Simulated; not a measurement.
**GaP: lattice vibrations**

How does the lattice vibrate, and how do the modes shift with volume? Displacements sample a 2×2×2 mesh. Runs: reference run (LAPW); volume scaled by 0.985 (LAPW); volume scaled by 1.015 (LAPW); mode Grüneisen parameters (LAPW). Companion runs by PAW are cited.

Computed with an electronic-structure code (DFT PBEsol, all-electron LAPW, scalar-relativistic unless said, unless a step's input says otherwise).

1 further run of the same task is left out (set aside as unsound or not needed).

## Step 1: The system as given

The structure is cubic, space group F-43m (No. 216). Conventional cell: a = 5.439 Å, b = 5.439 Å, c = 5.439 Å, α = 90.00°, β = 90.00°, γ = 90.00°. Around Ga (site symmetry -43m) lie 4 P at 2.35 Å. P (site symmetry -43m) is surrounded by 4 Ga at 2.35 Å.

Coordinates:

```cif
data_structure
_symmetry_space_group_name_H-M 'F-43m'
_symmetry_Int_Tables_number 216
_cell_length_a 5.4385
_cell_length_b 5.4385
_cell_length_c 5.4385
_cell_angle_alpha 90.000
_cell_angle_beta 90.000
_cell_angle_gamma 90.000
_cell_volume 160.86
loop_
_atom_site_label
_atom_site_type_symbol
_atom_site_symmetry_multiplicity
_atom_site_Wyckoff_symbol
_atom_site_fract_x
_atom_site_fract_y
_atom_site_fract_z
_atom_site_occupancy
Ga1 Ga 4 a 0.00000 0.00000 0.00000 1
P1 P 4 c 0.25000 0.25000 0.25000 1
```

Cartesian axes are those of the input's lattice vectors. The structure goes back to a database entry.

## Step 2: Reference run, LAPW

Input file input.yaml:

```yaml
crystal:
  lattice:
    - [0.0, 2.71926402953, 2.71926402953]
    - [2.71926402953, 0.0, 2.71926402953]
    - [2.71926402953, 2.71926402953, 0.0]
  atoms:
    - { symbol: Ga, position: [0.0, 0.0, 0.0] }
    - { symbol: P, position: [0.75, 0.75, 0.75] }
kpoints:
  mp_grid: { grid: [8, 8, 8] }
scf:
  occupations: { method: fixed }
hamiltonian:
  xc: pbesol
  pseudopotentials: { kind: all_electron, lapw: { basis_error: 0.0005 } }
phonons:
  qmesh: [2, 2, 2]
  qpath:
    path:
      - [0.0, 0.0, 0.0]
      - [-0.5, -0.5, 0.0]
      - [-0.375, -0.375, 0.25]
      - [-0.375, 0.0, 0.375]
      - [0.0, 0.0, 0.0]
      - [0.0, 0.0, 0.5]
      - [-0.5, -0.25, 0.25]
      - [-0.5, -0.5, 0.0]
    npoints: 6
  temperatures: { t_min: 0, t_max: 1000, t_step: 100 }
```

The run is started by

```
dft run input.yaml --threads 2 --pin off --max-ram 5120MiB --backend cpu --events-out ev --progress --plain --runs-dir out
```

Log:

```text
LAPW: plane waves up to 9.315 Å⁻¹, error target 5.0e-4 eV per atom; small_component_spin mean_spin; P in spheres of 1.035 Å, 13 of its electrons in bands, Dirac shells []; Ga in spheres of 1.250 Å, 21 of its electrons in bands, Dirac shells [] (how accurate: hamiltonian.pseudopotentials.lapw.basis_error, Limitations)
Engine: dft
Pseudopotentials: kind: all_electron
Pseudopotential: Ga, LAPW, valence charge 21, lapw/all_electron/scalar/gaussian/Ga, Koelling and Harmon's equation, gaussian nucleus
Pseudopotential: P, LAPW, valence charge 13, lapw/all_electron/scalar/gaussian/P, Koelling and Harmon's equation, gaussian nucleus
Functional definition: PBEsol
  exchange = pbesol_x
  correlation = pbesol_c
davidson cushion auto → on  (no smearing: the cushion is to keep the highest requested band from converging to the state above it; pin scf.eigensolver.cushion to override)
Crystal: 4 atoms, lattice volume = 80.429 Å³
Basis set: ecut = 330.5999062541897 eV, 1093 PW (Γ), FFT grids on a1, a2, −a1+a2+a3, exchange–correlation at level 2
Bands: 41, of which v1, the nominal top of the filled ones, is band 34 counted from 1 (33 counted from 0)
Symmetry: 16 space group operations
k-points: 39 of 256 (time reversal used)
Non-local potential: Ga, projectors of the file, none
Non-local potential: P, projectors of the file, none
Initial density: superposition of atomic densities (chi_scale 0.1, normalization cell, long waves kept (reshape's long-wave potential 0.00 eV rms))
Initial wavefunctions: plane waves of lowest kinetic energy (no species holds an atomic orbital)
Functional: x = pbesol(κ = 0.804, μ = 0.12345679012345678), c = pbesol(β = 0.046)
iter 1 solved again at ethr=2.29e-3 eV; its pass at ethr=1.00e-1 eV (dr2=1.56e0 eV) is discarded
SCF iter   1: F=—  HF=-124308.984866 eV  |F-HF|=—  |Δ(HF+E_count)|=         —  Δρ=3.86e-2  dr2=1.56e0  ethr=2.29e-3  ⟨swp⟩=2.1  Hψ=10680  notcnv=0
preconditioner: auto → Resta (q_TF=auto, 2.653 Å⁻¹)  ε∞=3.9  [insulator: Δε(μ)=1.983 eV  Ē_g=14.605 eV  n_scr=28 (ndim 8)  ℏωp=24.8 eV  f_vac=0.018  ε∞_Penn≈3.9]
SCF iter   2: F=—  HF=-124308.538881 eV  |F-HF|=—  |Δ(HF+E_count)|=   4.46e-1  Δρ=2.06e-2  dr2=4.01e-1  ethr=2.29e-3  ⟨swp⟩=2.0  Hψ=4641  notcnv=0
SCF iter   3: F=—  HF=-124308.456957 eV  |F-HF|=—  |Δ(HF+E_count)|=   8.19e-2  Δρ=9.21e-3  dr2=8.72e-2  ethr=5.90e-4  ⟨swp⟩=2.0  Hψ=4642  notcnv=0
SCF iter   4: F=—  HF=-124308.418186 eV  |F-HF|=—  |Δ(HF+E_count)|=         —  Δρ=3.48e-3  dr2=1.52e-2  ethr=1.28e-4  ⟨swp⟩=2.5  Hψ=4673  notcnv=0  defer=1
the basis was enlarged: its passes take 490.7 KiB over the memory plan, 2 of 2 planned eigensolver slots
iter 5 solved again at ethr=1.62e-6 eV; its pass at ethr=2.24e-5 eV (dr2=1.10e-3 eV) is discarded
SCF iter   5: F=—  HF=-124308.415996 eV  |F-HF|=—  |Δ(HF+E_count)|=   2.19e-3  Δρ=9.73e-4  dr2=1.10e-3  ethr=1.62e-6  ⟨swp⟩=2.0  Hψ=8200  notcnv=0
SCF iter   6: F=—  HF=-124308.416731 eV  |F-HF|=—  |Δ(HF+E_count)|=   7.35e-4  Δρ=2.41e-4  dr2=5.90e-5  ethr=1.61e-6  ⟨swp⟩=3.0  Hψ=5121  notcnv=0
SCF iter   7: F=—  HF=-124308.416786 eV  |F-HF|=—  |Δ(HF+E_count)|=   5.48e-5  Δρ=5.53e-5  dr2=2.66e-6  ethr=8.68e-8  ⟨swp⟩=3.3  Hψ=5238  notcnv=0
SCF iter   8: F=—  HF=-124308.416790 eV  |F-HF|=—  |Δ(HF+E_count)|=   4.05e-6  Δρ=6.98e-6  dr2=3.74e-8  ethr=3.91e-9  ⟨swp⟩=3.9  Hψ=5278  notcnv=0
[... 2 lines left out ...]
SCF 1 converged in 10 iterations: F = -124308.416790 eV  dr2 = 2.23e-10
Symmetry: 1 space group operations
k-points: 132 of 256 (time reversal used)
Initial density: handed on by an earlier stage of this run
Initial wavefunctions: plane waves of lowest kinetic energy (no species holds an atomic orbital; no wavefunctions were taken with the density)
[... 2 lines left out ...]
preconditioner: auto → Resta (q_TF=auto, 2.653 Å⁻¹)  ε∞=3.7  [insulator: Δε(μ)=1.468 eV  Ē_g=15.079 eV  n_scr=28 (ndim 8)  ℏωp=24.8 eV  f_vac=0.114  ε∞_Penn≈3.7]
[... 7 lines left out ...]
SCF 2 converged in 7 iterations: F = -124308.416265 eV  dr2 = 4.85e-10
[... 2 lines left out ...]
preconditioner: auto → Resta (q_TF=auto, 2.653 Å⁻¹)  ε∞=3.7  [insulator: Δε(μ)=1.484 eV  Ē_g=15.079 eV  n_scr=28 (ndim 8)  ℏωp=24.8 eV  f_vac=0.114  ε∞_Penn≈3.7]
[... 7 lines left out ...]
SCF 3 converged in 7 iterations: F = -124308.416223 eV  dr2 = 1.36e-10
Basis set: ecut = 330.5999062541897 eV, 1105 PW (Γ), FFT grids on a1, a2, −a2+a3, exchange–correlation at level 2
Symmetry: 12 space group operations
k-points: 35 of 256 (time reversal used)
[... 2 lines left out ...]
preconditioner: auto → Resta (q_TF=auto, 2.653 Å⁻¹)  ε∞=3.9  [insulator: Δε(μ)=1.983 eV  Ē_g=14.597 eV  n_scr=28 (ndim 8)  ℏωp=24.8 eV  f_vac=0.018  ε∞_Penn≈3.9]
[... 3 lines left out ...]
the basis was enlarged: its passes take 490.7 KiB over the memory plan, 2 of 2 planned eigensolver slots
[... 7 lines left out ...]
SCF 4 converged in 10 iterations: F = -124308.416790 eV  dr2 = 2.25e-10
Symmetry: 2 space group operations
k-points: 78 of 256 (time reversal used)
[... 2 lines left out ...]
preconditioner: auto → Resta (q_TF=auto, 2.653 Å⁻¹)  ε∞=3.7  [insulator: Δε(μ)=1.483 eV  Ē_g=15.073 eV  n_scr=28 (ndim 8)  ℏωp=24.8 eV  f_vac=0.113  ε∞_Penn≈3.7]
[... 7 lines left out ...]
SCF 5 converged in 7 iterations: F = -124308.416263 eV  dr2 = 4.18e-10
[... 9 lines left out ...]
SCF 6 converged in 7 iterations: F = -124308.416263 eV  dr2 = 4.16e-10
[... 8 lines left out ...]
SCF iter   7: F=-124308.416236 eV  HF=-124308.416236 eV  |F-HF|=1.60e-10  |Δ(HF+E_count)|=   4.86e-9  Δρ=6.80e-7  dr2=4.47e-10  ethr=1.08e-11  ⟨swp⟩=3.0  Hψ=10305  notcnv=0
SCF 7 converged in 7 iterations: F = -124308.416236 eV  dr2 = 4.47e-10
iter 1 solved again at ethr=4.39e-7 eV; its pass at ethr=1.00e-1 eV (dr2=2.99e-4 eV) is discarded
SCF iter   1: F=—  HF=-124308.416325 eV  |F-HF|=—  |Δ(HF+E_count)|=         —  Δρ=4.59e-4  dr2=2.90e-4  ethr=4.39e-7  ⟨swp⟩=5.0  Hψ=26791  notcnv=0
SCF iter   2: F=—  HF=-124308.416252 eV  |F-HF|=—  |Δ(HF+E_count)|=   7.26e-5  Δρ=2.34e-4  dr2=5.78e-5  ethr=4.27e-7  ⟨swp⟩=3.0  Hψ=9529  notcnv=0
iter 3 solved again at ethr=3.33e-9 eV; its pass at ethr=8.49e-8 eV (dr2=2.27e-6 eV) is discarded
SCF iter   3: F=—  HF=-124308.416237 eV  |F-HF|=—  |Δ(HF+E_count)|=   1.57e-5  Δρ=5.39e-5  dr2=2.27e-6  ethr=3.33e-9  ⟨swp⟩=2.0  Hψ=17204  notcnv=0
SCF iter   4: F=—  HF=-124308.416237 eV  |F-HF|=—  |Δ(HF+E_count)|=   1.28e-7  Δρ=1.17e-5  dr2=1.29e-7  ethr=3.33e-9  ⟨swp⟩=2.8  Hψ=9383  notcnv=0
SCF iter   5: F=—  HF=-124308.416236 eV  |F-HF|=—  |Δ(HF+E_count)|=   3.03e-7  Δρ=6.91e-6  dr2=4.70e-8  ethr=1.89e-10  ⟨swp⟩=3.0  Hψ=10477  notcnv=0
SCF iter   6: F=—  HF=-124308.416236 eV  |F-HF|=—  |Δ(HF+E_count)|=   2.21e-8  Δρ=2.92e-6  dr2=7.75e-9  ethr=6.92e-11  ⟨swp⟩=3.0  Hψ=9672  notcnv=0
SCF iter   7: F=-124308.416236 eV  HF=-124308.416236 eV  |F-HF|=3.78e-10  |Δ(HF+E_count)|=   4.55e-9  Δρ=7.18e-7  dr2=4.98e-10  ethr=1.14e-11  ⟨swp⟩=3.0  Hψ=10264  notcnv=0
SCF 8 converged in 7 iterations: F = -124308.416236 eV  dr2 = 4.98e-10
SCF converged after 10 iterations
Free energy (F): -124308.416790 eV
Harris-Foulkes:  -124308.416790 eV  (|F-HF|=2.91e-10)
Internal energy: -124308.416790 eV  (E = F + TS)
E sigma→0 (E₀):  -124308.416790 eV
Fermi energy:    8.535219 eV
--- Per-component energies (eV) ---
  E_band       = -3578.249659
  E_kinetic    = 126438.226869
  E_xc         = -5269.900646
  E_electrostatic = -245476.743012  (all electrons and nuclei)
  E_smearing   = -0.000000  (= −TS)
  E_closure    = 0.000000  (closes the sum)
  E_atoms      = -124288.620124  (free atoms, spherical and without spin; not in F)
  Σ components = -124308.416790   (vs F -124308.416790, Δ=0.00e0)
  Basis errors (estimates in eV, not in F): energy 2.2e-4 per atom: plane waves 2.0e-4 (1.2e-4 summed), levels above the bands 0.0e0, relativity 7.0e-9, radial functions 2.1e-5, core shells 9.0e-12; eigenvalues (radial functions only) 2.3e-7; not estimated: angular momenta, meshes, grids; target (lapw.basis_error) 5.0e-4; muffin-tin radii P 1.035 Å, Ga 1.250 Å
--- Forces (eV/Å), atoms counted from 1 ---
  atom   1  Ga     0.00000000     0.00000000    -0.00000000
  atom   2  P     -0.00000000     0.00000000     0.00000000
  atom   3  Ga     0.00000000     0.00000000    -0.00000000
  atom   4  P     -0.00000000     0.00000000     0.00000000
  max |Σ_I F_I| component: 1.08e-17 eV/Å
--- Band table (eV; the first three rows and the last of 39) ---
  k-point 0: bands = ["-158.8570", "-158.8570", "-134.4595", "-134.4595", "-109.5929", "-109.5929", "-109.5929", "-109.5929", "-109.5929", "-109.5929", "-85.3617", "-85.3616", "-85.3616", "-85.3616", "-85.3616", "-85.3616", "-6.1410", "-6.0199", "-6.0199", "-6.0199", "-5.9557", "-5.9525", "-5.9525", "-5.9180", "-5.9180", "-5.8956", "-4.0351", "-1.0066", "1.7018", "5.8017", "5.8017", "8.5352", "8.5352", "8.5352", "10.0373", "10.2457", "10.3354", "12.3550", "12.3550", "12.3550", "17.1417"]
  k-point 1: bands = ["-158.8570", "-158.8570", "-134.4595", "-134.4595", "-109.5929", "-109.5929", "-109.5929", "-109.5929", "-109.5929", "-109.5929", "-85.3617", "-85.3616", "-85.3616", "-85.3616", "-85.3616", "-85.3616", "-6.1270", "-6.0433", "-6.0105", "-6.0105", "-5.9628", "-5.9628", "-5.9494", "-5.9223", "-5.9147", "-5.8989", "-3.7616", "-1.8368", "2.8294", "6.0660", "6.0660", "6.9713", "7.8700", "7.8700", "10.0474", "10.9365", "11.4783", "11.9585", "13.3154", "13.3154", "16.5254"]
  k-point 2: bands = ["-158.8570", "-158.8570", "-134.4595", "-134.4595", "-109.5929", "-109.5929", "-109.5929", "-109.5929", "-109.5929", "-109.5929", "-85.3617", "-85.3617", "-85.3616", "-85.3616", "-85.3616", "-85.3616", "-6.0895", "-6.0895", "-5.9871", "-5.9871", "-5.9871", "-5.9871", "-5.9350", "-5.9350", "-5.9068", "-5.9068", "-2.9825", "-2.9825", "4.8340", "4.8340", "6.8163", "6.8163", "6.8163", "6.8163", "10.6078", "10.6078", "12.1728", "12.1728", "15.2452", "15.2452", "15.2452"]
  k-point 38: bands = ["-158.8569", "-158.8569", "-134.4595", "-134.4595", "-109.5929", "-109.5929", "-109.5929", "-109.5929", "-109.5929", "-109.5929", "-85.3617", "-85.3617", "-85.3617", "-85.3617", "-85.3616", "-85.3616", "-6.1211", "-6.1211", "-5.9804", "-5.9804", "-5.9586", "-5.9586", "-5.9339", "-5.9339", "-5.9091", "-5.9091", "-0.9085", "-0.9085", "1.9152", "1.9152", "4.8779", "4.8779", "5.0284", "5.0284", "13.1340", "13.1340", "13.3914", "13.3914", "14.5578", "14.5578", "14.5676"]
--- Phonons: 6 displaced members + 2 references (amplitude of the first 0.01 Å, Σ member SCF iterations 42) ---
  ASR residual: 4.705e-4 → 0.000e0 eV/Å²; symmetrization residual: 1.533e-4 eV/Å²
  largest component of a force at the reference: 1.2e-17 eV/Å
  ASR residual per site (eV/Å²): 9.48e-5 4.70e-4
  Γ frequencies (cm⁻¹): 0.00 0.00 0.00 356.86 356.86 356.86
--- Phonons (by wavevector): 3 wavevectors in 2 supercells ---
  supercell 1 (2 cells, vectors [1, 0, 0], [0, 1, -1], [0, 0, 2] in multiples of the cell's): 2 displaced members by 0.01 Å; free energy -124308.416790 eV; taken off its force constants: by the sum rule 4.7e-4, by the symmetrisation 4.4e-5 eV/Å²
  symmetry images taken by strict's conditions (phonons.symmetry_images: auto; settled by no image being taken that strict refuses)
  supercell 2 (2 cells, vectors [1, 0, 0], [0, 1, 0], [0, 0, 2] in multiples of the cell's): 4 displaced members by 0.01 Å; free energy -124308.416790 eV; taken off its force constants: by the sum rule 3.5e-4, by the symmetrisation 1.5e-4 eV/Å²; Γ matrix within 1.2e-3 eV/Å² of supercell 1's
  symmetry images taken by strict's conditions (phonons.symmetry_images: auto; settled by no image being taken that strict refuses)
  q = [0.0000, 0.0000, 0.0000] (star 1, supercell 1; hermiticity 3.46e-17, symmetrization 4.93e-5): -0.00 0.00 0.00 356.86 356.86 356.86
  q = [0.0000, 0.0000, -0.5000] (star 4, supercell 2; hermiticity 1.71e-16, symmetrization 8.02e-16): 77.77 77.77 229.07 354.77 354.77 362.72
  q = [0.0000, -0.5000, -0.5000] (star 3, supercell 1; hermiticity 9.57e-17, symmetrization 2.76e-16): 99.46 99.46 247.11 354.33 354.33 359.16
  joined force constants: q→R imaginary residual 4.42e-17
  density of states and harmonic sums: on the 20×20×20 q-mesh, interpolated from the force constants of a 2×2×2 supercell (no non-analytic term)
  largest difference from the sums on the solved wave vectors: F 6.01e-2 eV, S 9.24e-5 and C_V 3.23e-5 eV/K
  zero-point energy: 0.090909 eV/cell   skipped modes (ω ≤ 0): 3   left out of the sums: 6.25e-5 of the cell's modes: C_V's classical limit lies that fraction below 3 k_B per atom; for a crystal, a wire or a layer, F and S can be off by more, and a phonons.interpolated_qmesh denser along its periods is the remedy for the sampling
```

It took 7.9 min on 2 threads of Arm Neoverse V2, shared host; peak memory 1.1 GiB.

Wavenumbers in cm⁻¹ (negative: unstable):

```tsv
q	modes
Γ	0.0 0.0 0.0 356.9 356.9 356.9
L	77.8 77.8 229.1 354.8 354.8 362.7
X	99.5 99.5 247.1 354.3 354.3 359.2
```

```tsv
T (K)	F (eV/cell)	S (k_B/atom)	C_V (k_B/atom)
0	0.0909	0.00	0.00
100	0.0845	0.97	1.34
200	0.0566	2.24	2.27
300	0.0091	3.23	2.62
400	-0.0536	4.01	2.78
500	-0.1283	4.64	2.85
600	-0.2130	5.16	2.90
700	-0.3059	5.61	2.92
800	-0.4061	6.00	2.94
900	-0.5127	6.35	2.95
1000	-0.6249	6.66	2.96
```

## Step 3: Volume scaled by 0.985, LAPW

Changes to input.yaml since step 2:

```diff
@@ -2,5 +2,5 @@
   lattice:
-    - [0.0, 2.71926402953, 2.71926402953]
-    - [2.71926402953, 0.0, 2.71926402953]
-    - [2.71926402953, 2.71926402953, 0.0]
+    - [0.0, 2.70559915554, 2.70559915554]
+    - [2.70559915554, 0.0, 2.70559915554]
+    - [2.70559915554, 2.70559915554, 0.0]
   atoms:
```

The run is started by

```
dft run input.yaml --threads 2 --pin off --max-ram 5120MiB --backend cpu --events-out ev --progress --plain --runs-dir out
```

Log, shortened:

```text
LAPW: plane waves up to 9.377 Å⁻¹, error target 5.0e-4 eV per atom; small_component_spin mean_spin; P in spheres of 1.030 Å, 13 of its electrons in bands, Dirac shells []; Ga in spheres of 1.243 Å, 21 of its electrons in bands, Dirac shells [] (how accurate: [...]
[... 4 set-up lines as earlier in the session ...]
[...]
davidson cushion auto → on  (no smearing: the cushion is to keep the highest requested band from converging to the state above it; pin scf.eigensolver.cushion to override)
Crystal: 4 atoms, lattice volume = 79.223 Å³
[...]
  symmetry images taken by strict's conditions (phonons.symmetry_images: auto; settled by no image being taken that strict refuses)
  q = [0.0000, 0.0000, 0.0000] (star 1, supercell 1; hermiticity 0.00e0, symmetrization 5.03e-5): -0.00 -0.00 0.00 363.50 363.50 363.50
  q = [0.0000, 0.0000, -0.5000] (star 4, supercell 2; hermiticity 1.71e-16, symmetrization 6.19e-16): 76.27 76.27 231.94 362.24 362.24 369.86
  q = [0.0000, -0.5000, -0.5000] (star 3, supercell 1; hermiticity 9.61e-17, symmetrization 5.35e-16): 97.70 97.70 250.80 362.40 362.40 365.69
  joined force constants: q→R imaginary residual 4.54e-17
  density of states and harmonic sums: on the 20×20×20 q-mesh, interpolated from the force constants of a 2×2×2 supercell (no non-analytic term)
  largest difference from the sums on the solved wave vectors: F 5.90e-2 eV, S 9.13e-5 and C_V 3.23e-5 eV/K
[...]
```

Wall time 7.7 min (2 threads of Arm Neoverse V2, shared host); peak memory 1.1 GiB.

Wavenumbers in cm⁻¹ (negative: unstable):

```tsv
q	modes
Γ	0.0 0.0 0.0 363.5 363.5 363.5
L	76.3 76.3 231.9 362.2 362.2 369.9
X	97.7 97.7 250.8 362.4 362.4 365.7
```

## Step 4: Volume scaled by 1.015, LAPW

Changes to input.yaml since step 3:

```diff
@@ -2,5 +2,5 @@
   lattice:
-    - [0.0, 2.70559915554, 2.70559915554]
-    - [2.70559915554, 0.0, 2.70559915554]
-    - [2.70559915554, 2.70559915554, 0.0]
+    - [0.0, 2.73279292898, 2.73279292898]
+    - [2.73279292898, 0.0, 2.73279292898]
+    - [2.73279292898, 2.73279292898, 0.0]
   atoms:
```

The run is started by

```
dft run input.yaml --threads 2 --pin off --max-ram 5120MiB --backend cpu --events-out ev --progress --plain --runs-dir out
```

Log, shortened:

```text
LAPW: plane waves up to 9.254 Å⁻¹, error target 5.0e-4 eV per atom; small_component_spin mean_spin; P in spheres of 1.039 Å, 13 of its electrons in bands, Dirac shells []; Ga in spheres of 1.256 Å, 21 of its electrons in bands, Dirac shells [] (how accurate: [...]
[... 4 set-up lines as earlier in the session ...]
[...]
davidson cushion auto → on  (no smearing: the cushion is to keep the highest requested band from converging to the state above it; pin scf.eigensolver.cushion to override)
Crystal: 4 atoms, lattice volume = 81.636 Å³
[...]
  symmetry images taken by strict's conditions (phonons.symmetry_images: auto; settled by no image being taken that strict refuses)
  q = [0.0000, 0.0000, 0.0000] (star 1, supercell 1; hermiticity 0.00e0, symmetrization 4.89e-5): -0.00 0.00 0.00 350.42 350.42 350.42
  q = [0.0000, 0.0000, -0.5000] (star 4, supercell 2; hermiticity 1.71e-16, symmetrization 3.33e-16): 79.09 79.09 226.18 347.52 347.52 355.84
  q = [0.0000, -0.5000, -0.5000] (star 3, supercell 1; hermiticity 9.53e-17, symmetrization 2.85e-16): 100.94 100.94 243.52 346.50 346.50 352.80
  joined force constants: q→R imaginary residual 4.29e-17
  density of states and harmonic sums: on the 20×20×20 q-mesh, interpolated from the force constants of a 2×2×2 supercell (no non-analytic term)
  largest difference from the sums on the solved wave vectors: F 6.12e-2 eV, S 9.35e-5 and C_V 3.23e-5 eV/K
[...]
```

Wall time 7.7 min (2 threads of Arm Neoverse V2, shared host); peak memory 1.1 GiB.

Wavenumbers in cm⁻¹ (negative: unstable):

```tsv
q	modes
Γ	0.0 0.0 0.0 350.4 350.4 350.4
L	79.1 79.1 226.2 347.5 347.5 355.8
X	100.9 100.9 243.5 346.5 346.5 352.8
```

## Step 5: Mode Grüneisen parameters, LAPW

These follow from the three phonon runs above, mode by mode: γ = −d ln ω / d ln V.

```tsv
q	wavenumber (cm⁻¹)	γ
Γ	356.9 ×3	1.22
L	77.8 ×2	-1.21
L	229.1	0.84
L	354.8 ×2	1.38
L	362.7	1.29
X	99.5 ×2	-1.08
X	247.1	0.98
X	354.3 ×2	1.50
X	359.2	1.20
```

## Step 6: Side by side

PAW rows come from companion runs at the same settings.

| run | volume (Å³/atom) | lowest on the mesh (cm⁻¹) | highest on the mesh, without the LO shift (cm⁻¹) | zero-point energy (meV/atom) |
| --- | --- | --- | --- | --- |
| reference run, LAPW | 20.107 | 0.0 | 362.7 | 45.5 |
| volume scaled by 0.985, LAPW | 19.806 | 0.0 | 369.9 | 46.2 |
| volume scaled by 1.015, LAPW | 20.409 | 0.0 | 355.8 | 44.8 |
| reference run, PAW | 20.107 | 0.0 | 362.9 | 45.6 |
| volume scaled by 0.985, PAW | 19.806 | 0.0 | 370.0 | 46.3 |
| volume scaled by 1.015, PAW | 20.409 | 0.0 | 356.0 | 44.9 |
| linear response at the zone centre with the field response, PAW | 20.107 | 0.0 | 357.1 | – |

Optical modes at Γ (point group -43m), without the LO shift:

```tsv
cm⁻¹	modes	symmetry	active in	moves most
356.9	3	T2	infrared and Raman	P
```

## Step 7: Outcome

```
                                             quantity          value
highest mode on the mesh, without the LO shift (LAPW)       363 cm⁻¹
                                   optical modes at Γ  357 (T2) cm⁻¹
             mean Grüneisen parameter at 300 K (LAPW)           0.39
```

What this shows: No mode on the mesh is unstable; the highest lies at 363 cm⁻¹ by LAPW. Weighted by heat capacity at 300 K the mean Grüneisen parameter of the sampled modes is 0.39, which points to expansion on heating. Some modes have negative γ and soften under compression. PAW differs from LAPW by at most 0.3 cm⁻¹. Each set of modes is computed in the harmonic approximation.
